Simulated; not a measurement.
# Bi: a sweep of the smearing

How much do the results for Bi depend on the smearing?

Computed with an electronic-structure code (DFT, r2SCAN, all-electron LAPW, scalar-relativistic, unless a step's input says otherwise).

## (1) The structure to begin with

It takes space group P2_1/m (No. 11, monoclinic). The conventional cell has a = 4.658 Å, b = 4.526 Å, c = 6.521 Å, α = 90.00°, β = 93.04°, γ = 90.00°. Bi (site symmetry m) is surrounded by 6 Bi at 3.24 to 3.26 Å.

Cell or atoms stand a little off a more symmetric structure (Pm-3m at a tolerance of 0.3 Å), so results at this geometry aren't those of that ideal crystal.

As a file:

```
Bi
1.0
     4.65841    0.00000    0.00000
     0.00000    4.52639    0.00000
    -0.34597    0.00000    6.51195
Bi
4
Direct
  0.75011 0.75000 0.75112
  0.24989 0.25000 0.24888
  0.74863 0.75000 0.25127
  0.25137 0.25000 0.74873
```

Structure from a Materials Project entry, not relaxed further.

Atoms are numbered in the order of the input: Bi1, Bi2, Bi3, Bi4.

## (2) With Fermi–Dirac smearing of 0.01 eV

Contents of input.yaml:

```yaml
crystal:
  lattice:
    - [4.6584121839, 0.0, 0.0]
    - [0.0, 4.52638858, 0.0]
    - [-0.3459734563, 0.0, 6.5119480672]
  atoms:
    - { symbol: Bi, position: [0.75011231, 0.75, 0.75111967] }
    - { symbol: Bi, position: [0.24988769, 0.25, 0.24888033] }
    - { symbol: Bi, position: [0.74862508, 0.75, 0.25126662] }
    - { symbol: Bi, position: [0.25137492, 0.25, 0.74873338] }
kpoints:
  mp_grid: { grid: [7, 7, 5] }
scf:
  occupations: { method: fermi_dirac, width: 0.01 }
hamiltonian:
  xc: r2scan
  pseudopotentials: { kind: all_electron, lapw: { basis_error: 0.001 } }
output:
  forces: true
  stress: true
  eigenvalues: true
```

Command:

```console
$ dft run input.yaml --threads 1 --pin off --max-ram 4096MiB --backend cpu --events-out ev --progress --plain --runs-dir out
```

What it wrote (excerpt; [...] marks lines left out):

```text
LAPW: plane waves up to 6.971 Å⁻¹, error target 1.0e-3 eV per atom; small_component_spin mean_spin; Bi in spheres of 1.621 Å, 37 of its electrons in bands, Dirac shells []
[...]
Pseudopotentials: kind: all_electron
Pseudopotential: Bi, LAPW, valence charge 37, Koelling and Harmon's equation, gaussian nucleus
Functional definition: r2SCAN
[...]
Crystal: 4 atoms, lattice volume = 137.310 Å³
Basis set: ecut = 185.13965001780545 eV, 783 PW (Γ), exchange–correlation at level 3
Bands: 89, of which v1, the nominal top of the filled ones, is band 74 counted from 1 (73 counted from 0)
Symmetry: 4 space group operations
Space group: P21/m (ITA 11), of the structure as read, at distance tolerance 5.2e-5 Å
k-points: 72 of 245
[...]
SCF iter   1: F=—  HF=-2343104.675076 eV  |F-HF|=—  |Δ(HF+E_count)|=         —  Δρ=6.60e-3  dr2=5.05e-2  dr2_τ=3.04e0  ethr=3.42e-5  ⟨swp⟩=3.1  Hψ=40385  notcnv=0
[...]
SCF iter   7: F=-2343104.773094 eV  HF=-2343104.773094 eV  |F-HF|=4.05e-8  |Δ(HF+E_count)|=   2.65e-7  Δρ=2.79e-6  dr2=3.10e-8  dr2_τ=3.34e-9  ethr=9.10e-11  ⟨swp⟩=3.0  Hψ=19520  notcnv=0
[...]
SCF converged after 7 iterations
Free energy (F): -2343104.773094 eV
[...]
E sigma→0 (E₀):  -2343104.772750 eV
Entropy (-TS):   -0.000689 eV (-0.172 meV/atom)
Fermi energy:    13.616372 eV
[...]
--- Forces (eV/Å), atoms counted from 1 ---
  atom   1  Bi     0.01413622     0.00000000     0.00255224
  atom   2  Bi    -0.01413622     0.00000000    -0.00255224
  atom   3  Bi     0.01368001     0.00000000     0.00205650
  atom   4  Bi    -0.01368001    -0.00000000    -0.00205650
[...]
--- Stress (GPa, compression-positive) ---
        0.072874      -0.000000       0.391844
       -0.000000       0.430909       0.000000
        0.391844       0.000000      -0.386609
  P = ⅓ Tr σ = 0.0391 GPa (0.391 kbar)
--- Band table (eV; the first three rows and the last of 72) ---
[...]
```

Wall time 3.9 min (1 thread of Intel Xeon at 2.50GHz (Skylake/Cascade Lake), shared host); peak memory 1.1 GiB.

In short: pressure 0.04 GPa; no gap; largest force 0.014 eV/Å.

## (3) With cold smearing of 0.15 eV

Edit input.yaml of step 2 so:

```diff
@@ -13,3 +13,3 @@
 scf:
-  occupations: { method: fermi_dirac, width: 0.01 }
+  occupations: { method: cold, width: 0.15 }
 hamiltonian:
```

Command:

```console
$ dft run input.yaml --threads 1 --pin off --max-ram 4096MiB --backend cpu --events-out ev --progress --plain --runs-dir out
```

What it wrote (excerpt; [...] marks lines left out):

```text
LAPW: plane waves up to 6.971 Å⁻¹, error target 1.0e-3 eV per atom; small_component_spin mean_spin; Bi in spheres of 1.621 Å, 37 of its electrons in bands, Dirac shells []
[...]
[... 3 set-up lines as earlier in the session ...]
[...]
Crystal: 4 atoms, lattice volume = 137.310 Å³
Basis set: ecut = 185.13965001780545 eV, 783 PW (Γ), exchange–correlation at level 3
Bands: 89, of which v1, the nominal top of the filled ones, is band 74 counted from 1 (73 counted from 0)
[... 2 set-up lines as earlier in the session ...]
k-points: 72 of 245
[...]
SCF iter   1: F=—  HF=-2343104.672933 eV  |F-HF|=—  |Δ(HF+E_count)|=         —  Δρ=6.60e-3  dr2=5.04e-2  dr2_τ=3.04e0  ethr=3.41e-5  ⟨swp⟩=3.1  Hψ=40386  notcnv=0
[...]
SCF converged after 7 iterations
Stability not checked: this state was not tested for a lower state beside it, because cold or Methfessel-Paxton smearing, or corrected tetrahedra, fill the levels in a way that the test cannot read (fill_not_monotonic; see scf.lower_state_search)
Free energy (F): -2343104.770827 eV
[...]
E sigma→0 (E₀):  -2343104.771880 eV
Entropy (-TS):   0.003158 eV (0.790 meV/atom)
Fermi energy:    13.625372 eV
[...]
--- Forces (eV/Å), atoms counted from 1 ---
  atom   1  Bi     0.01126846     0.00000000     0.00237655
  atom   2  Bi    -0.01126846     0.00000000    -0.00237655
  atom   3  Bi     0.00970841     0.00000000     0.00293232
  atom   4  Bi    -0.00970841    -0.00000000    -0.00293232
[...]
--- Stress (GPa, compression-positive) ---
        0.009506      -0.000000       0.445316
       -0.000000       0.571425       0.000000
        0.445316       0.000000      -0.468020
  P = ⅓ Tr σ = 0.0376 GPa (0.376 kbar)
--- Band table (eV; the first three rows and the last of 72) ---
[...]
```

Run time: 3.7 min. Hardware: 1 thread of Intel Xeon at 2.50GHz (Skylake/Cascade Lake), shared host; peak memory 1.1 GiB.

Result: pressure 0.04 GPa; no gap; largest force 0.012 eV/Å.

## (4) With Gaussian smearing of 0.05 eV

Edit input.yaml of step 3 so:

```diff
@@ -13,3 +13,3 @@
 scf:
-  occupations: { method: cold, width: 0.15 }
+  occupations: { method: gaussian, width: 0.05 }
 hamiltonian:
```

Command:

```console
$ dft run input.yaml --threads 1 --pin off --max-ram 4096MiB --backend cpu --events-out ev --progress --plain --runs-dir out
```

What it wrote (excerpt; [...] marks lines left out):

```text
LAPW: plane waves up to 6.971 Å⁻¹, error target 1.0e-3 eV per atom; small_component_spin mean_spin; Bi in spheres of 1.621 Å, 37 of its electrons in bands, Dirac shells []
[...]
[... 3 set-up lines as earlier in the session ...]
[...]
Crystal: 4 atoms, lattice volume = 137.310 Å³
Basis set: ecut = 185.13965001780545 eV, 783 PW (Γ), exchange–correlation at level 3
Bands: 89, of which v1, the nominal top of the filled ones, is band 74 counted from 1 (73 counted from 0)
[... 2 set-up lines as earlier in the session ...]
k-points: 72 of 245
[...]
SCF iter   1: F=—  HF=-2343104.675990 eV  |F-HF|=—  |Δ(HF+E_count)|=         —  Δρ=6.60e-3  dr2=5.05e-2  dr2_τ=3.04e0  ethr=3.41e-5  ⟨swp⟩=3.1  Hψ=40385  notcnv=0
[...]
SCF iter   7: F=-2343104.773993 eV  HF=-2343104.773993 eV  |F-HF|=2.65e-8  |Δ(HF+E_count)|=   2.27e-7  Δρ=2.24e-6  dr2=2.37e-8  dr2_τ=1.68e-9  ethr=4.44e-11  ⟨swp⟩=3.0  Hψ=19524  notcnv=0
[...]
SCF converged after 7 iterations
Free energy (F): -2343104.773993 eV
[...]
E sigma→0 (E₀):  -2343104.772822 eV
Entropy (-TS):   -0.002341 eV (-0.585 meV/atom)
Fermi energy:    13.617150 eV
[...]
--- Forces (eV/Å), atoms counted from 1 ---
  atom   1  Bi     0.01325374     0.00000000     0.00280868
  atom   2  Bi    -0.01325374    -0.00000000    -0.00280868
  atom   3  Bi     0.01257144     0.00000000     0.00259629
  atom   4  Bi    -0.01257144    -0.00000000    -0.00259629
[...]
--- Stress (GPa, compression-positive) ---
        0.049944      -0.000000       0.412310
       -0.000000       0.484368       0.000000
        0.412310       0.000000      -0.418896
  P = ⅓ Tr σ = 0.0385 GPa (0.385 kbar)
--- Band table (eV; the first three rows and the last of 72) ---
[...]
```

It took 3.7 min on 1 thread of Intel Xeon at 2.50GHz (Skylake/Cascade Lake), shared host; peak memory 1.1 GiB.

In short: pressure 0.04 GPa; no gap; largest force 0.014 eV/Å.

## (5) With Gaussian smearing of 0.2 eV

Edit input.yaml of step 4 so:

```diff
@@ -13,3 +13,3 @@
 scf:
-  occupations: { method: gaussian, width: 0.05 }
+  occupations: { method: gaussian, width: 0.2 }
 hamiltonian:
```

Command:

```console
$ dft run input.yaml --threads 1 --pin off --max-ram 4096MiB --backend cpu --events-out ev --progress --plain --runs-dir out
```

What it wrote (excerpt; [...] marks lines left out):

```text
LAPW: plane waves up to 6.971 Å⁻¹, error target 1.0e-3 eV per atom; small_component_spin mean_spin; Bi in spheres of 1.621 Å, 37 of its electrons in bands, Dirac shells []
[...]
[... 3 set-up lines as earlier in the session ...]
[...]
Crystal: 4 atoms, lattice volume = 137.310 Å³
Basis set: ecut = 185.13965001780545 eV, 783 PW (Γ), exchange–correlation at level 3
Bands: 89, of which v1, the nominal top of the filled ones, is band 74 counted from 1 (73 counted from 0)
[... 2 set-up lines as earlier in the session ...]
k-points: 72 of 245
[...]
SCF iter   1: F=—  HF=-2343104.693453 eV  |F-HF|=—  |Δ(HF+E_count)|=         —  Δρ=6.59e-3  dr2=5.02e-2  dr2_τ=3.04e0  ethr=3.40e-5  ⟨swp⟩=3.1  Hψ=40386  notcnv=0
[...]
SCF iter   7: F=-2343104.791435 eV  HF=-2343104.791435 eV  |F-HF|=1.40e-9  |Δ(HF+E_count)|=   2.32e-7  Δρ=9.30e-7  dr2=2.59e-9  dr2_τ=2.72e-9  ethr=3.36e-11  ⟨swp⟩=3.0  Hψ=19584  notcnv=0
[...]
SCF converged after 7 iterations
Free energy (F): -2343104.791435 eV
[...]
E sigma→0 (E₀):  -2343104.772228 eV
Entropy (-TS):   -0.038413 eV (-9.603 meV/atom)
Fermi energy:    13.643127 eV
[...]
--- Forces (eV/Å), atoms counted from 1 ---
  atom   1  Bi     0.00754306     0.00000000     0.00172513
  atom   2  Bi    -0.00754306    -0.00000000    -0.00172513
  atom   3  Bi     0.00670464     0.00000000     0.00120560
  atom   4  Bi    -0.00670464    -0.00000000    -0.00120560
[...]
--- Stress (GPa, compression-positive) ---
       -0.038896      -0.000000       0.427338
       -0.000000       0.550868       0.000000
        0.427338       0.000000      -0.320856
  P = ⅓ Tr σ = 0.0637 GPa (0.637 kbar)
--- Band table (eV; the first three rows and the last of 72) ---
[...]
```

It took 3.9 min on 1 thread of Intel Xeon at 2.50GHz (Skylake/Cascade Lake), shared host; peak memory 1.1 GiB.

Result: pressure 0.06 GPa; no gap; largest force 0.008 eV/Å.

## (6) With tetrahedron filling

Edit input.yaml of step 5 so:

```diff
@@ -13,3 +13,3 @@
 scf:
-  occupations: { method: gaussian, width: 0.2 }
+  occupations: { method: tetrahedron }
 hamiltonian:
```

Command:

```console
$ dft run input.yaml --threads 1 --pin off --max-ram 4096MiB --backend cpu --events-out ev --progress --plain --runs-dir out
```

What it wrote (excerpt; [...] marks lines left out):

```text
Warning: output.forces, output.stress, relax.cell or npt_langevin: where a Kohn–Sham band that disperses or a degenerate level is filled in part under the method tetrahedron, the forces or the stress that this run publishes need not agree with its energy (scf.occupations.method in the [...]
LAPW: plane waves up to 6.971 Å⁻¹, error target 1.0e-3 eV per atom; small_component_spin mean_spin; Bi in spheres of 1.621 Å, 37 of its electrons in bands, Dirac shells []
band count auto-derived: 90 (N_el = 148.0; filled up to band 74; 89 by the electrons, moments and atoms)
[...]
[... 3 set-up lines as earlier in the session ...]
[...]
davidson cushion auto → on  (no smearing: the cushion is to keep the highest requested band from converging to the state above it; pin scf.eigensolver.cushion to override)
Crystal: 4 atoms, lattice volume = 137.310 Å³
[...]
SCF iter  11: F=-2343104.772180 eV  HF=-2343104.772180 eV  |F-HF|=2.33e-9  |Δ(HF+E_count)|=   7.96e-8  Δρ=1.17e-6  dr2=2.01e-9  dr2_τ=9.08e-9  ethr=9.55e-12 (applied; sched 8.76e-12)  ⟨swp⟩=3.0  Hψ=21624  notcnv=0
[...]
SCF converged after 11 iterations
Stability not checked: this state was not tested for a lower state beside it, because cold or Methfessel-Paxton smearing, or corrected tetrahedra, fill the levels in a way that the test cannot read (fill_not_monotonic; see scf.lower_state_search)
Free energy (F): -2343104.772180 eV
[...]
E sigma→0 (E₀):  -2343104.772180 eV
Entropy (-TS):   -0.000901 eV (-0.225 meV/atom)
Fermi energy:    13.624747 eV
[...]
--- Forces (eV/Å), atoms counted from 1 ---
  atom   1  Bi     0.00976487     0.00000000     0.01576129
  atom   2  Bi    -0.00976487    -0.00000000    -0.01576129
  atom   3  Bi     0.00673043     0.00000000     0.01498246
  atom   4  Bi    -0.00673043    -0.00000000    -0.01498246
[...]
--- Stress (GPa, compression-positive) ---
       -0.219399      -0.000000       0.612006
       -0.000000       0.768131       0.000000
        0.612006       0.000000      -0.443668
  P = ⅓ Tr σ = 0.0350 GPa (0.350 kbar)
--- Band table (eV; the first three rows and the last of 72) ---
[...]
```

Run time: 4.8 min. Hardware: 1 thread of Intel Xeon at 2.50GHz (Skylake/Cascade Lake), shared host; peak memory 1.1 GiB.

## (7) The sweep in one table

| smearing | energy from the first row (meV/atom) | largest force (eV/Å) | SCF cycles, all passes | time |
| --- | --- | --- | --- | --- |
| Fermi–Dirac smearing of 0.01 eV | 0.00 | 0.014 | 7 | 3.9 min |
| cold smearing of 0.15 eV | 0.22 | 0.012 | 7 | 3.7 min |
| Gaussian smearing of 0.05 eV | -0.02 | 0.014 | 7 | 3.7 min |
| Gaussian smearing of 0.2 eV | 0.13 | 0.008 | 7 | 3.9 min |
| tetrahedron filling | 0.14 | – | 11 | 4.8 min |

Energies are those extrapolated to zero smearing.

## (8) Results

```
                                                                       quantity                                    value
largest change of energy from «Fermi–Dirac smearing of 0.01 eV» (zero smearing)  0.2 meV/atom (cold smearing of 0.15 eV)
                                             pressure, lowest to highest (LAPW)                         0.04 to 0.06 GPa
```

In words: Across the runs the energy spans 0.2 meV/atom. The pressure spans 0.03 GPa (LAPW, the tetrahedron run left out, since its derivatives are unreliable). Spin-orbit coupling is left out, though the cell holds Bi; in elements this heavy it can shift bands and gaps by tenths of an eV.
